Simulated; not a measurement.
Crystal: AlBW.

```
W Al B
1.0
     1.60298   -6.95870    0.00000
     1.60298    6.95870    0.00000
     0.00000    0.00000    3.10445
W Al B
2 2 2
Cartesian
  1.6030 -5.7003 0.7761
  1.6030 5.7003 2.3283
  1.6030 2.7816 2.3283
  1.6030 -2.7816 0.7761
  1.6030 0.4804 2.3283
  1.6030 -0.4804 0.7761
```

The cell comes from a database or a generator and needn't be the stable form of this composition.

| Item | Value |
| --- | --- |
| Program | unnamed code |
| Task | relaxation of cell and atoms |
| Functional | revPBE |
| Potentials or basis | built-in PAW |
| Cutoff | 420 eV (not typed: the program's choice for these potentials) |
| k mesh | 9 × 9 × 9 |
| Occupations | fermi-dirac, width 0.05 eV |
| Spin | no spin polarisation |

At the start: volume 11.54 Å³/atom.

Where does the relaxation end?

It ends after 6 steps and the volume is 11.85 Å³/atom (+2.7 %); space group Cmcm (No. 63, to 0.05 Å).

The path:
| step | energy change (eV) | largest force (eV/Å) | volume (Å³) |
| --- | --- | --- | --- |
| 1 | 0.0000 | 0.1138 | 69.26 |
| 2 | -0.0287 | 0.0740 | 71.78 |
| 3 | -0.0341 | 0.0374 | 71.13 |
| 4 | -0.0342 | 0.0142 | 71.08 |
| 5 | -0.0342 | 0.0005 | 71.10 |
| 6 | -0.0357 | 0.0010 | 71.10 |

Final structure:
```
CELL_PARAMETERS angstrom
1.61669 -7.02826 0.00000
1.61669 7.02826 0.00000
0.00000 0.00000 3.12862
ATOMIC_POSITIONS crystal
W 0.90989 0.09011 0.25000
W 0.09011 0.90989 0.75000
Al 0.30024 0.69976 0.75000
Al 0.69976 0.30024 0.25000
B 0.46591 0.53409 0.75000
B 0.53409 0.46591 0.25000
```

Caveat: the plane-wave basis is chosen anew once the cell has moved, so the energies of steps on either side of that aren't comparable; the PAW data sets come from PBE, with cores solved anew for the run's functional, which leaves a small shift of forces and pressure.

Cost: the revPBE cell relaxation behind this (6 atoms in its input) took 39 s (wall time) on 2 threads of Arm Neoverse V1, with a peak memory of 0.49 GiB. The command was `dft run input.yaml --threads 2 --pin off --max-ram 5632MiB --backend cpu --events-out ev --progress --plain --runs-dir out`. The host was shared, so the time is rough. The program was a development build.
